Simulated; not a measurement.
Runs of the program on AgO. The structure is monoclinic, space group P2_1/c (No. 14). The conventional cell has a = 5.852 Å, b = 3.467 Å, c = 5.484 Å, α = 90.00°, β = 107.66°, γ = 90.00°. Ag (site symmetry -1) has 4 O at 2.01 to 2.04 Å as nearest neighbours. Around Ag (site symmetry -1) lie 2 O at 2.15 Å. O (site symmetry 1) is surrounded by 3 Ag at 2.01 to 2.15 Å.

```tsv
level	U	hubbard projectors	double counting	gap on the mesh (eV)	pressure (GPa)	relaxed volume (Å³/atom)
PBEsol+U	Ag d U = 5 eV	ortho-atomic (the default)	fll (the default)	(b)	0.0	(a)
PBEsol+U	Ag d U = 3 eV	ortho-atomic (the default)	fll (the default)	0.24	0.0	13.37
PBEsol	-	-	-	none	0.0	13.33
PBEsol+U	Ag d U = 6 eV	ortho-atomic (the default)	fll (the default)	0.36	0.0	13.46
PBEsol+U	Ag d U = 8 eV	ortho-atomic (the default)	fll (the default)	0.29	0.0	13.54
```

Alike in all rows: task relaxation of cell and atoms; potentials or basis built-in PAW; no spin polarisation; cell relaxed; k mesh 5 × 8 × 5; cutoff (eV) 420; smearing fermi-dirac 0.05 eV.

Problem. Fill in the values left out.

Solution. (a) 13.42; (b) 0.34.

Caveats: the plane-wave basis is chosen anew once the cell has moved, so the energies of steps on either side of that aren't comparable; the PAW data sets come from PBE, with cores solved anew for the run's functional, which leaves a small shift of forces and pressure; odd divisions of the mesh miss points on the zone boundary, where band edges often lie, so the gap on the mesh can be too wide (some runs).

A k mesh can miss the band edges, and the runs leave out spin-orbit coupling on Ag.

A gap of «none» marks a metal or a gap under the smearing width.

Wall times with 8 atoms in the input: PBEsol cell relaxation, 71 s; PBEsol+U cell relaxation (4 runs), 66 to 86 s each. They ran on 4 threads of Arm Neoverse V1. Launch command: `dft run input.yaml --threads 4 --pin off --max-ram 11264MiB --backend cpu --events-out ev --progress --plain --runs-dir out`. Each time covers all that its run computed. The hosts were shared, so the times are rough. The program was a development build.
